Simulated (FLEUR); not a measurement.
# TaRu (Cmmm) in FLEUR: settings compared

Aim: see how the results for TaRu move with the level of theory and the settings. Levels: SCAN, TPSS. Tasks: density of states.

Program: FLEUR MaX-R8.1 (later development tree). These are calculated values, not measurements. Logs are shortened: lines on timing, memory, paths and dates and some standing lists are left out, and cuts for length are marked.

## 1. The structure

It takes space group Cmmm (No. 65, orthorhombic). Conventional cell: a = 3.308 Å, b = 4.683 Å, c = 4.162 Å, α = 90.00°, β = 90.00°, γ = 90.00°. Ta (site symmetry mmm) is surrounded by 4 Ru at 2.66 Å and 4 Ta at 2.87 Å. Around Ru (site symmetry mmm) lie 4 Ta at 2.66 Å and 4 Ru at 2.87 Å.

The cell comes from a database or a generator and needn't be the stable form of this composition.

## 2. Density of states, SCAN

The input, inp.xml:

```xml
<?xml version="1.0" encoding="UTF-8" standalone="no"?>
<fleurInput fleurInputVersion="0.39">
   <comment>
      TaRu                                                                                                
   </comment>
   <calculationSetup>
      <cutoffs Kmax="4.36" Gmax="13.5" GmaxXC="13.5" numbands="0"/>
      <scfLoop itmax="80" minDistance="0.0001" maxIterBroyd="30" imix="Anderson" alpha="0.05" precondParam="0.0" spinf="2.0" sdNocoIR="T"/>
      <coreElectrons ctail="F" frcor="F" kcrel="0" coretail_lmax="0"/>
      <xcFunctional name="LibXC" relativisticCorrections="F">
         <LibXCName exchange="mgga_x_scan" correlation="mgga_c_scan"/>
         <AuxGGA exchange="117" correlation="130"/>
      </xcFunctional>
      <magnetism jspins="1"/>
      <soc l_soc="F" theta="0.0" phi="0.0" spav="F"/>
      <expertModes spex="0" secvar="F"/>
      <geometryOptimization l_f="F" forcealpha="1.0" forcemix="BFGS" epsdisp="0.00001" epsforce="0.00001"/>
      <ldaU l_linMix="F" mixParam="0.05" spinf="1.0"/>
   </calculationSetup>
   <cell>
      <bzIntegration valenceElectrons="43.0" mode="hist" fermiSmearingEnergy="0.00183747">
         <kPointListSelection listName="default-1"/>
         <!-- k-points included here -->
         <xi:include xmlns:xi="http://www.w3.org/2001/XInclude" href="kpts.xml"> </xi:include>
      </bzIntegration>
      <!-- symmetry operations included here -->
[... 34 lines left out ...]
         </electronConfig>
         <energyParameters s="5" p="5" d="4" f="4"/>
         <lo type="SCLO" l="0" n="4" eDeriv="0"/>
         <lo type="SCLO" l="1" n="4" eDeriv="0"/>
         <lo type="SCLO" l="1" n="4" eDeriv="1"/>
         <lo type="SCLO" l="2" n="4" eDeriv="2"/>
         <lo type="SCLO" l="3" n="4" eDeriv="2"/>
      </species>
   </atomSpecies>
   <atomGroups>
      <atomGroup species="Tantalum (Ta)">
         <relPos label="                   1">1.000/2.000 1.000/2.000 1.000/2.000</relPos>
         <force calculate="T" relaxXYZ="TTT"/>
      </atomGroup>
      <atomGroup species="Ruthenium (Ru)">
         <relPos label="                   2">.0000000000 .0000000000 .0000000000</relPos>
         <force calculate="T" relaxXYZ="TTT"/>
      </atomGroup>
   </atomGroups>
   <output dos="F" band="F" slice="F">
      <checks vchk="F" cdinf="F"/>
      <bandDOS minEnergy="-.5*Htr" maxEnergy="0.5*Htr" sigma="0.015" storeEVData="T"/>
      <vacuumDOS vacdos="F" integ="F" star="F" nstars="0" locx1="0.0" locy1="0.0" locx2="0.0" locy2="0.0" nstm="0" tworkf="0.0"/>
      <unfoldingBand unfoldBand="F" supercellX="1" supercellY="1" supercellZ="1"/>
      <plotting iplot="0" polar="F">
         <plot TwoD="T" vec1="  1.0  0.0  0.0" vec2="  0.0  1.0  0.0" vec3="  0.0  0.0  1.0" zero="  0.0  0.0  0.0" file="plot"/>
      </plotting>
      <chargeDensitySlicing numkpt="0" minEigenval="0.0" maxEigenval="0.0" nnne="0" pallst="F"/>
      <specialOutput eonly="F"/>
      <moessbauerParams electricFieldGradient="T" isomerShift="T" coreHyperfine="T" valenceHyperfine="T"/>
      <magneticCircularDichroism mcd="F" energyLo="-10.0" energyUp="0.0"/>
   </output>
  <!-- We include the file relax.xml here to enable relaxations (see documentation) -->
  <xi:include xmlns:xi="http://www.w3.org/2001/XInclude" href="relax.xml"> <xi:fallback/> </xi:include>
</fleurInput>
```

The input, crystal.txt:

```
TaRu
&input cartesian=F /
1.6541220000  -2.3416130000  0.0000000000
1.6541220000  2.3416130000  0.0000000000
0.0000000000  0.0000000000  4.1624230000
1.8897261246
1.0 1.0 1.0

2
73 0.5000000000  0.5000000000  0.5000000000
44 0.0000000000  0.0000000000  0.0000000000

&kpt div1=10 div2=10 div3=7 gamma=T /
```

The input, inp.xml (dos):

```
<?xml version="1.0" encoding="UTF-8" standalone="no"?>
<fleurInput fleurInputVersion="0.39">
   <comment>
      TaRu                                                                                                
   </comment>
   <calculationSetup>
      <cutoffs Kmax="4.36" Gmax="13.5" GmaxXC="13.5" numbands="0"/>
      <scfLoop itmax="80" minDistance="0.0001" maxIterBroyd="30" imix="Anderson" alpha="0.05" precondParam="0.0" spinf="2.0" sdNocoIR="T"/>
      <coreElectrons ctail="F" frcor="F" kcrel="0" coretail_lmax="0"/>
      <xcFunctional name="LibXC" relativisticCorrections="F">
         <LibXCName exchange="mgga_x_scan" correlation="mgga_c_scan"/>
         <AuxGGA exchange="117" correlation="130"/>
      </xcFunctional>
      <magnetism jspins="1"/>
      <soc l_soc="F" theta="0.0" phi="0.0" spav="F"/>
      <expertModes spex="0" secvar="F"/>
      <geometryOptimization l_f="F" forcealpha="1.0" forcemix="BFGS" epsdisp="0.00001" epsforce="0.00001"/>
      <ldaU l_linMix="F" mixParam="0.05" spinf="1.0"/>
   </calculationSetup>
   <cell>
      <bzIntegration valenceElectrons="43.0" mode="hist" fermiSmearingEnergy="0.00183747">
         <kPointListSelection listName="default-1"/>
         <!-- k-points included here -->
[... 36 lines left out ...]
            <stateOccupation state="(4d5/2)" spinUp="2.100000" spinDown="2.100000"/>
         </electronConfig>
         <energyParameters s="5" p="5" d="4" f="4"/>
         <lo type="SCLO" l="0" n="4" eDeriv="0"/>
         <lo type="SCLO" l="1" n="4" eDeriv="0"/>
         <lo type="SCLO" l="1" n="4" eDeriv="1"/>
         <lo type="SCLO" l="2" n="4" eDeriv="2"/>
         <lo type="SCLO" l="3" n="4" eDeriv="2"/>
      </species>
   </atomSpecies>
   <atomGroups>
      <atomGroup species="Tantalum (Ta)">
         <relPos label="                   1">1.000/2.000 1.000/2.000 1.000/2.000</relPos>
         <force calculate="T" relaxXYZ="TTT"/>
      </atomGroup>
      <atomGroup species="Ruthenium (Ru)">
         <relPos label="                   2">.0000000000 .0000000000 .0000000000</relPos>
         <force calculate="T" relaxXYZ="TTT"/>
      </atomGroup>
   </atomGroups>
   <output dos="T" band="F" slice="F">
      <checks vchk="F" cdinf="F"/>
      <bandDOS minEnergy="-0.8*Htr" maxEnergy="0.5*Htr" sigma="0.005" storeEVData="T"/>
      <vacuumDOS vacdos="F" integ="F" star="F" nstars="0" locx1="0.0" locy1="0.0" locx2="0.0" locy2="0.0" nstm="0" tworkf="0.0"/>
      <unfoldingBand unfoldBand="F" supercellX="1" supercellY="1" supercellZ="1"/>
      <plotting iplot="0" polar="F">
         <plot TwoD="T" vec1="  1.0  0.0  0.0" vec2="  0.0  1.0  0.0" vec3="  0.0  0.0  1.0" zero="  0.0  0.0  0.0" file="plot"/>
      </plotting>
      <chargeDensitySlicing numkpt="0" minEigenval="0.0" maxEigenval="0.0" nnne="0" pallst="F"/>
      <specialOutput eonly="F"/>
      <moessbauerParams electricFieldGradient="T" isomerShift="T" coreHyperfine="T" valenceHyperfine="T"/>
      <magneticCircularDichroism mcd="F" energyLo="-10.0" energyUp="0.0"/>
   </output>
  <!-- We include the file relax.xml here to enable relaxations (see documentation) -->
  <xi:include xmlns:xi="http://www.w3.org/2001/XInclude" href="relax.xml"> <xi:fallback/> </xi:include>
</fleurInput>
```

Potentials or basis: all-electron, FLAPW.

Launch:

```console
> inpgen -f crystal.txt -profile fastHighL
> # inp.xml edited to the form shown
> fleur_MPI
> fleur_MPI   # second run, on inp.xml (dos)
```

Log:

```text
Welcome to FLEUR        (www.flapw.de)
      MaX-Release 8.1          (www.max-centre.eu)
 func_ids         267         263         267         263
 MetaGGA potential functional detected - V_tau will be computed
 Auxiliary Potential for radial basis: exchange=         117  correlation=         130
The functional 'SCAN exchange of Sun, Ruzsinszky, and Perdew' is an exchange functional, it belongs to the 'MGGA' family and is defined in the reference(s):
[1] J. Sun, A. Ruzsinszky, and J. P. Perdew.,  Phys. Rev. Lett. 115, 036402 (2015)
The functional 'SCAN correlation of Sun, Ruzsinszky, and Perdew' is a correlation functional, it belongs to the 'MGGA' family and is defined in the reference(s):
[1] J. Sun, A. Ruzsinszky, and J. P. Perdew.,  Phys. Rev. Lett. 115, 036402 (2015)
 Using same functional for VXC and EXC

 ========== k-point set info ==========
 Selected k-point list: default-1
 k-point list type: mesh
 10 x 10 x 7
 Number of k points: 124

 ------------Calculation Setup---------------------------
 Number of MPI-tasks      :            1
 Number of PE/node        :            1
 Number of OMP-threads    :            1
 Most efficient MPI parallelization for:
           1           2           4          31          62         124
 Additional eigenvalue parallelization possible
 Number of basis functions:          384
 Approximate size of matrices (H+S) per k-point:         0.002 GB
 --------------------------------------------------------
The functional 'Hammer, Hansen, and Norskov' is an exchange functional, it belongs to the 'GGA' family and is defined in the reference(s):
[1] B. Hammer, L. B. Hansen, and J. K. Nørskov.,  Phys. Rev. B 59, 7413 (1999)
The functional 'Perdew, Burke & Ernzerhof' is a correlation functional, it belongs to the 'GGA' family and is defined in the reference(s):
[1] J. P. Perdew, K. Burke, and M. Ernzerhof.,  Phys. Rev. Lett. 77, 3865 (1996)
[2] J. P. Perdew, K. Burke, and M. Ernzerhof.,  Phys. Rev. Lett. 78, 1396 (1997)
 Using same functional for VXC and EXC
 Using auxiliary GGA potential for the first iteration of MetaGGA calculation.
 Reset of history
 Reset of history
 Iteration:     1   Distance:      49.21230271 me/bohr^3
The functional 'Hammer, Hansen, and Norskov' is an exchange functional, it belongs to the 'GGA' family and is defined in the reference(s):
[1] B. Hammer, L. B. Hansen, and J. K. Nørskov.,  Phys. Rev. B 59, 7413 (1999)
The functional 'Perdew, Burke & Ernzerhof' is a correlation functional, it belongs to the 'GGA' family and is defined in the reference(s):
[1] J. P. Perdew, K. Burke, and M. Ernzerhof.,  Phys. Rev. Lett. 77, 3865 (1996)
[2] J. P. Perdew, K. Burke, and M. Ernzerhof.,  Phys. Rev. Lett. 78, 1396 (1997)
 Using same functional for VXC and EXC
 Iteration:     2   Distance:      45.79117572 me/bohr^3
The functional 'Hammer, Hansen, and Norskov' is an exchange functional, it belongs to the 'GGA' family and is defined in the reference(s):
[1] B. Hammer, L. B. Hansen, and J. K. Nørskov.,  Phys. Rev. B 59, 7413 (1999)
The functional 'Perdew, Burke & Ernzerhof' is a correlation functional, it belongs to the 'GGA' family and is defined in the reference(s):
[1] J. P. Perdew, K. Burke, and M. Ernzerhof.,  Phys. Rev. Lett. 77, 3865 (1996)
[2] J. P. Perdew, K. Burke, and M. Ernzerhof.,  Phys. Rev. Lett. 78, 1396 (1997)
 Using same functional for VXC and EXC
 Iteration:     3   Distance:      42.86413915 me/bohr^3
The functional 'Hammer, Hansen, and Norskov' is an exchange functional, it belongs to the 'GGA' family and is defined in the reference(s):
[1] B. Hammer, L. B. Hansen, and J. K. Nørskov.,  Phys. Rev. B 59, 7413 (1999)
The functional 'Perdew, Burke & Ernzerhof' is a correlation functional, it belongs to the 'GGA' family and is defined in the reference(s):
[1] J. P. Perdew, K. Burke, and M. Ernzerhof.,  Phys. Rev. Lett. 77, 3865 (1996)
[2] J. P. Perdew, K. Burke, and M. Ernzerhof.,  Phys. Rev. Lett. 78, 1396 (1997)
 Using same functional for VXC and EXC
 Iteration:     4   Distance:      28.04805129 me/bohr^3
The functional 'Hammer, Hansen, and Norskov' is an exchange functional, it belongs to the 'GGA' family and is defined in the reference(s):
[1] B. Hammer, L. B. Hansen, and J. K. Nørskov.,  Phys. Rev. B 59, 7413 (1999)
The functional 'Perdew, Burke & Ernzerhof' is a correlation functional, it belongs to the 'GGA' family and is defined in the reference(s):
[1] J. P. Perdew, K. Burke, and M. Ernzerhof.,  Phys. Rev. Lett. 77, 3865 (1996)
[2] J. P. Perdew, K. Burke, and M. Ernzerhof.,  Phys. Rev. Lett. 78, 1396 (1997)
 Using same functional for VXC and EXC
 Iteration:     5   Distance:      10.84545813 me/bohr^3
The functional 'Hammer, Hansen, and Norskov' is an exchange functional, it belongs to the 'GGA' family and is defined in the reference(s):
[1] B. Hammer, L. B. Hansen, and J. K. Nørskov.,  Phys. Rev. B 59, 7413 (1999)
The functional 'Perdew, Burke & Ernzerhof' is a correlation functional, it belongs to the 'GGA' family and is defined in the reference(s):
[1] J. P. Perdew, K. Burke, and M. Ernzerhof.,  Phys. Rev. Lett. 77, 3865 (1996)
[2] J. P. Perdew, K. Burke, and M. Ernzerhof.,  Phys. Rev. Lett. 78, 1396 (1997)
 Using same functional for VXC and EXC
 Iteration:     6   Distance:       6.40498911 me/bohr^3
The functional 'Hammer, Hansen, and Norskov' is an exchange functional, it belongs to the 'GGA' family and is defined in the reference(s):
[1] B. Hammer, L. B. Hansen, and J. K. Nørskov.,  Phys. Rev. B 59, 7413 (1999)
The functional 'Perdew, Burke & Ernzerhof' is a correlation functional, it belongs to the 'GGA' family and is defined in the reference(s):
[1] J. P. Perdew, K. Burke, and M. Ernzerhof.,  Phys. Rev. Lett. 77, 3865 (1996)
[2] J. P. Perdew, K. Burke, and M. Ernzerhof.,  Phys. Rev. Lett. 78, 1396 (1997)
 Using same functional for VXC and EXC
[... 61 lines left out ...]
[2] J. P. Perdew, K. Burke, and M. Ernzerhof.,  Phys. Rev. Lett. 78, 1396 (1997)
 Using same functional for VXC and EXC
 Iteration:    16   Distance:       0.00147182 me/bohr^3
The functional 'Hammer, Hansen, and Norskov' is an exchange functional, it belongs to the 'GGA' family and is defined in the reference(s):
[1] B. Hammer, L. B. Hansen, and J. K. Nørskov.,  Phys. Rev. B 59, 7413 (1999)
The functional 'Perdew, Burke & Ernzerhof' is a correlation functional, it belongs to the 'GGA' family and is defined in the reference(s):
[1] J. P. Perdew, K. Burke, and M. Ernzerhof.,  Phys. Rev. Lett. 77, 3865 (1996)
[2] J. P. Perdew, K. Burke, and M. Ernzerhof.,  Phys. Rev. Lett. 78, 1396 (1997)
 Using same functional for VXC and EXC
 Iteration:    17   Distance:       0.00178676 me/bohr^3
The functional 'Hammer, Hansen, and Norskov' is an exchange functional, it belongs to the 'GGA' family and is defined in the reference(s):
[1] B. Hammer, L. B. Hansen, and J. K. Nørskov.,  Phys. Rev. B 59, 7413 (1999)
The functional 'Perdew, Burke & Ernzerhof' is a correlation functional, it belongs to the 'GGA' family and is defined in the reference(s):
[1] J. P. Perdew, K. Burke, and M. Ernzerhof.,  Phys. Rev. Lett. 77, 3865 (1996)
[2] J. P. Perdew, K. Burke, and M. Ernzerhof.,  Phys. Rev. Lett. 78, 1396 (1997)
 Using same functional for VXC and EXC
 Iteration:    18   Distance:       0.00029274 me/bohr^3
The functional 'Hammer, Hansen, and Norskov' is an exchange functional, it belongs to the 'GGA' family and is defined in the reference(s):
[1] B. Hammer, L. B. Hansen, and J. K. Nørskov.,  Phys. Rev. B 59, 7413 (1999)
The functional 'Perdew, Burke & Ernzerhof' is a correlation functional, it belongs to the 'GGA' family and is defined in the reference(s):
[1] J. P. Perdew, K. Burke, and M. Ernzerhof.,  Phys. Rev. Lett. 77, 3865 (1996)
[2] J. P. Perdew, K. Burke, and M. Ernzerhof.,  Phys. Rev. Lett. 78, 1396 (1997)
 Using same functional for VXC and EXC
 Iteration:    19   Distance:       0.00027139 me/bohr^3
The functional 'Hammer, Hansen, and Norskov' is an exchange functional, it belongs to the 'GGA' family and is defined in the reference(s):
[1] B. Hammer, L. B. Hansen, and J. K. Nørskov.,  Phys. Rev. B 59, 7413 (1999)
The functional 'Perdew, Burke & Ernzerhof' is a correlation functional, it belongs to the 'GGA' family and is defined in the reference(s):
[1] J. P. Perdew, K. Burke, and M. Ernzerhof.,  Phys. Rev. Lett. 77, 3865 (1996)
[2] J. P. Perdew, K. Burke, and M. Ernzerhof.,  Phys. Rev. Lett. 78, 1396 (1997)
 Using same functional for VXC and EXC
 Iteration:    20   Distance:       0.00004581 me/bohr^3

 ********************************************************************
 Run finished successfully
 Stop message:
   all done
 ********************************************************************
```

Run time: 2.8 min. Hardware: 1 thread of Arm Neoverse V2, shared host; peak memory 0.11 GiB.

Results:

```yaml
Free_energy: -548527.7730 eV
Band_gap_on_the_k_mesh: none (metal or under the smearing width)
Valence_electrons_inside_the_program's_atomic_spheres: Ta 24.39; Ru 13.83 (radii Ta 2.36, Ru 2.25 bohr)
```

Levels at points of the mesh, in eV from the Fermi level:
| k point | band 20 | band 21 | band 22 | band 23 | band 24 | band 25 |
| --- | --- | --- | --- | --- | --- | --- |
| (0.00, 0.00, 0.00) | -1.70 | -0.32 | -0.30 | 1.04 | 2.38 | 3.87 |
| (0.00, 0.50, 0.00) | -1.98 | -1.62 | -0.81 | 0.03 | 3.08 | 3.65 |
| (0.50, 0.50, 0.00) | 0.35 | 1.21 | 2.07 | 3.35 | 4.32 | 5.48 |

States per cell in windows of 1 eV (zero at the Fermi level; states under -8 eV left out):
| from (eV) | total | INT | MT:2d | MT:1d | MT:1s | MT:2s | MT:1p |
| --- | --- | --- | --- | --- | --- | --- | --- |
| -8.0 | 0.15 | 0.09 | 0.00 | 0.00 | 0.03 | 0.02 | 0.00 |
| -7.0 | 0.36 | 0.21 | 0.02 | 0.01 | 0.06 | 0.03 | 0.01 |
| -6.0 | 1.18 | 0.55 | 0.30 | 0.13 | 0.09 | 0.06 | 0.02 |
| -5.0 | 2.24 | 0.91 | 0.81 | 0.32 | 0.06 | 0.07 | 0.04 |
| -4.0 | 2.98 | 0.92 | 1.47 | 0.45 | 0.01 | 0.02 | 0.05 |

Core levels (eV from the Fermi level):
```csv
atom,levels
1 Ta,"1s1/2 -67277.1, 2s1/2 -11546.9, 2p1/2 -11032.9, 2p3/2 -9762.7, 3s1/2 -2641.0, 3p1/2 -2413.1, 3p3/2 -2139.6, 4s1/2 -534.3, 3d3/2 -1755.7, 3d5/2 -1696.1, 4p1/2 -440.3, 4p3/2 -377.4, 4d3/2 -223.3, 4d5/2 -211.8"
2 Ru,"1s1/2 -21924.2, 2s1/2 -3148.8, 2p1/2 -2908.8, 2p3/2 -2777.9, 3s1/2 -551.8, 3p1/2 -458.8, 3p3/2 -436.5, 3d3/2 -272.1, 3d5/2 -267.7"
```

Caveat: the meta-GGA is that of a development version, with a GGA for the radial functions and cores and without core tails. Spin-orbit coupling is left out, which matters for the levels of Ta.

(Continued in part 2 of 2.)
